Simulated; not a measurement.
## Ge: other elements on the same sites

Computed with DFT PBEsol, scalar-relativistic, plane waves, PAW. Settings: 420 eV cutoff, 12×12×6 k-mesh, Gaussian smearing of 0.10 eV, no spin polarisation.

Reference structure (relaxed):

```cif
data_structure
_symmetry_space_group_name_H-M 'P6_3/mmc'
_symmetry_Int_Tables_number 194
_cell_length_a 3.9970
_cell_length_b 3.9970
_cell_length_c 6.5964
_cell_angle_alpha 90.000
_cell_angle_beta 90.000
_cell_angle_gamma 120.000
_cell_volume 91.26
loop_
_atom_site_label
_atom_site_type_symbol
_atom_site_symmetry_multiplicity
_atom_site_Wyckoff_symbol
_atom_site_fract_x
_atom_site_fract_y
_atom_site_fract_z
_atom_site_occupancy
Ge1 Ge 4 f 0.66667 0.33333 0.06291 1
```

Each substitution replaces an element on all its sites; cell and atoms are then relaxed within the symmetry of the start. The crystals needn't be the stable forms of their compositions. Mesh and smearing follow each crystal's size and gap, and all runs are without spin polarisation. Gaps are Kohn–Sham gaps over the whole zone.

Energies of formation count from the elements' standard states in the same functional (gases as molecules, bromine and mercury as crystals, carbon as graphite, phosphorus as black phosphorus), at zero temperature and without zero-point motion.

Spin-orbit coupling is left out, which matters for the bands and energies of heavy elements.

Problem. Rank these by volume per atom, smallest first.
A. Hf (Ge→Hf)
B. Ti (Ge→Ti)
C. Ge (the start)
D. Ru (Ge→Ru)
E. C (Ge→C)

Solution. E (5.63 Å³), D (18.96 Å³), B (22.54 Å³), C (22.82 Å³), A (29.50 Å³).

Problem. Rank them by formation energy in this structure, most negative first.
A. Ge (the start)
B. C (Ge→C)
C. Ru (Ge→Ru)
D. Ti (Ge→Ti)
E. Hf (Ge→Hf)

Solution. A (0.013 eV/atom), B (0.047 eV/atom), C (1.338 eV/atom), D (1.488 eV/atom), E (1.795 eV/atom).

Timing: 11 of the runs behind this (inputs of 2 to 4 atoms) needed 0.39 s to 2.8 min of wall time each (median 6.9 s), on 1 to 4 threads of Intel Xeon Platinum 8175M (Skylake/Cascade Lake) or Intel Xeon Platinum 8259CL (Skylake/Cascade Lake), where recorded. Launch command of the longest: `dft run input.yaml --threads 1 --pin off --max-ram 2560MiB --backend cpu --events-out ev --progress --plain --runs-dir out`. Some hosts were shared, so the times are rough. The program was a development build.
